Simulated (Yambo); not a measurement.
A run of Yambo 5.3.0 is set up as follows.

Contents of g0w00.in:

```
gw0
dyson
el_el_corr
rim_cut
HF_and_locXC
ppa
em1d
RandQpts= 1000000
RandGvec= 50 RL
EXXRLvcs= 80 Ry
VXCRLvcs= 80 Ry
Chimod= "HARTREE"
% BndsRnXp
 1 | 108 |
%
NGsBlkXp= 5 Ry
% LongDrXp
 1 | 1 | 1 |
%
PPAPntXp= 27.21138 eV
% GbndRnge
 1 | 108 |
%
GTermKind= "BG"
DysSolver= "n"
ExtendOut
% QPkrange
 1 | 1 | 28 | 31 |
 10 | 10 | 28 | 31 |
%
```

scf.in

```
&CONTROL
  calculation = 'scf'
  prefix = 'pwscf'
  outdir = './tmp'
  pseudo_dir = './pseudo'
/
&SYSTEM
  ibrav = 0
  nat = 4
  ntyp = 2
  ecutwfc = 80
  nbnd = 38
  occupations = 'smearing'
  smearing = 'fd'
  degauss = 0.00367493
  force_symmorphic = .true.
/
&ELECTRONS
  conv_thr = 8d-10
  electron_maxstep = 120
  mixing_beta = 0.5
/
ATOMIC_SPECIES
In   114.8180 In.upf
As    74.9216 As.upf
CELL_PARAMETERS angstrom
   4.3113997005    0.0000000000    0.0000000000
  -2.1556998503    3.7337816665    0.0000000000
   0.0000000000    0.0000000000    7.0887855800
ATOMIC_POSITIONS crystal
In     0.3333333333    0.6666666667    0.0005881400
In     0.6666666667    0.3333333333    0.5005881400
As     0.3333333333    0.6666666667    0.3749118600
As     0.6666666667    0.3333333333    0.8749118600
K_POINTS automatic
6 6 4 0 0 0
```

Contents of nscf.in:

```
&CONTROL
  calculation = 'nscf'
  prefix = 'pwscf'
  outdir = './tmp'
  pseudo_dir = './pseudo'
/
&SYSTEM
  ibrav = 0
  nat = 4
  ntyp = 2
  ecutwfc = 80
  nbnd = 108
  occupations = 'smearing'
  smearing = 'fd'
  degauss = 0.00367493
  force_symmorphic = .true.
/
&ELECTRONS
  conv_thr = 1d-08
  diago_full_acc = .true.
  diago_thr_init = 1d-06
/
ATOMIC_SPECIES
In   114.8180 In.upf
As    74.9216 As.upf
CELL_PARAMETERS angstrom
   4.3113997005    0.0000000000    0.0000000000
  -2.1556998503    3.7337816665    0.0000000000
   0.0000000000    0.0000000000    7.0887855800
ATOMIC_POSITIONS crystal
In     0.3333333333    0.6666666667    0.0005881400
In     0.6666666667    0.3333333333    0.5005881400
As     0.3333333333    0.6666666667    0.3749118600
As     0.6666666667    0.3333333333    0.8749118600
K_POINTS automatic
3 3 4 0 0 0
```

Potentials or basis: PseudoDojo 0.4.1 SR LDA standard.

Launch:

```bash
$ OMP_NUM_THREADS=1 pw.x -in scf.in > scf.out
$ OMP_NUM_THREADS=1 pw.x -in nscf.in > nscf.out
$ cd tmp/pwscf.save; p2y; mv SAVE ../..; cd ../..
$ OMP_NUM_THREADS=1 yambo
$ OMP_NUM_THREADS=1 yambo -F g0w00.in -J g0w00 -C g0w00_out
```

Problem. What does it give for the band gap on the k mesh, mean-field level?

Solution. None (metal or under the smearing width).

Quasiparticle terms (eV):
```
               k point  band  Kohn-Sham level     Vxc      Σx     Σc     Z  result
 (0.000, 0.000, 0.000)    28             0.00  -13.30  -14.43   0.75  0.78   -0.29
 (0.000, 0.000, 0.000)    29             0.00  -13.30  -14.43   0.75  0.78   -0.29
 (0.000, 0.000, 0.000)    30             0.50  -11.43   -7.67  -3.49  0.79    0.71
 (0.000, 0.000, 0.000)    31             3.66  -10.27   -6.32  -3.82  0.79    3.76
(0.000, -0.333, 0.250)    28            -1.02  -12.46  -14.90   1.93  0.78   -1.42
(0.000, -0.333, 0.250)    29             1.21  -10.75   -7.24  -3.31  0.80    1.36
(0.000, -0.333, 0.250)    30             1.93  -10.83   -6.95  -3.65  0.79    2.11
(0.000, -0.333, 0.250)    31             3.45  -10.17   -5.93  -3.98  0.79    3.67
```

Caveat: the k mesh is coarse (spacing up to 0.56 Å⁻¹), so the values aren't converged; the potentials hold a filled d shell without the s and p states of that shell, which can shift GW gaps by tenths of an eV, either way; the plasmon-pole model is rough for a metal; the ground state has no gap, which makes the many-body step unreliable; this version prints the column dSc/dw multiplied by 27.2; the terminator is approximate in this version, by hundredths of an eV; this crystal is a semiconductor, whose small gap the functional closes, so the metal is an error of the method.

The Yambo run behind this (4 atoms in its input) needed 5 min (wall time) on one thread of Intel Xeon 6975P-C (Granite Rapids). The host was shared with other jobs. The ground-state run before it isn't counted.
